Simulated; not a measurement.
## ZnCr2Se4 — quadrupolar parameters

The cell is a Materials Project structure (computed, not necessarily an observed phase), taken as it stands.

```cif
data_ZnCr2Se4
_symmetry_space_group_name_H-M 'Fd-3m:1'
_symmetry_Int_Tables_number 227
_cell_length_a 10.5417
_cell_length_b 10.5417
_cell_length_c 10.5417
_cell_angle_alpha 90.000
_cell_angle_beta 90.000
_cell_angle_gamma 90.000
loop_
_atom_site_label
_atom_site_type_symbol
_atom_site_symmetry_multiplicity
_atom_site_Wyckoff_symbol
_atom_site_fract_x
_atom_site_fract_y
_atom_site_fract_z
Zn Zn 8 a 0.5000 0.5000 0.0000
Cr Cr 16 d 0.1250 0.1250 0.6250
Se Se 32 e 0.6346 0.3654 0.1346
```

One atom of each set is listed; the run and its k-mesh use a cell of 14 atoms with edges of 7.45, 7.45, 7.45 Å.

The numbers come from a DFT calculation (PBE, plane waves and PAW, scalar-relativistic, collinear spin, 420 eV cutoff, Γ-centred 8×8×8 k-points, Fermi–Dirac smearing 0.05 eV). Start moments as typed (μB): 3 on each Cr, none on the rest.

C_Q = eQV_zz/h, which is 24.18 MHz for Q = 1 b and V_zz = 10²¹ V/m²; η = (V_xx − V_yy)/V_zz.

67Zn: I = 5/2, Q = 122.0 mb; Cr-53: I = 3/2, Q = -150.0 mb. Nuclear quadrupole moments: year-2017 set (Pyykkö).

**Question.** Give the quadrupolar parameters of the distinct sites.

**Answer.** 

| site | atoms | first shell | V_zz (10²¹ V/m²) | η | C_Q (MHz) |
| --- | --- | --- | --- | --- | --- |
| Zn | 2 | 4 Se at 2.46 Å | 0.00 | – | 0 |
| Cr | 4 | 6 Se at 2.54 Å | -1.08 | 0.00 | 3.90 |
| Se | 8 | 1 Zn at 2.46 Å, 3 Cr at 2.54 Å | 7.64 | 0.00 | – |

An axis of threefold or higher order runs through Cr and Se, so V_zz lies along it and η is zero. Zn sits on a cubic site, where every gradient vanishes.

Se has no stable isotope with a ground-state quadrupole moment in the table, so no C_Q is given.

With no gap above 0.1 eV, as in a metal, the gradients can converge slowly in k. Semilocal functionals can leave a metal where correlation in the d or f shell opens a gap in the real compound, and that would change the values at and beside Cr. All moments are parallel here, as the start or the cell imposes; many such compounds order antiparallel, where fields and spin densities carried over to other atoms largely cancel. The magnetic order is the one that the run reached from its start moments, not necessarily the measured one.

Hardware: 4 threads of Intel Xeon Platinum 8259CL CPU @ 2.50GHz (Skylake/Cascade Lake) (x86_64; 16 cores open to the job, memory cap 8.0 GiB, no GPU), a shared host with a load of 0.5 a core. Wall time 80 s, CPU time 4.7 min, peak memory 2.2 GiB.
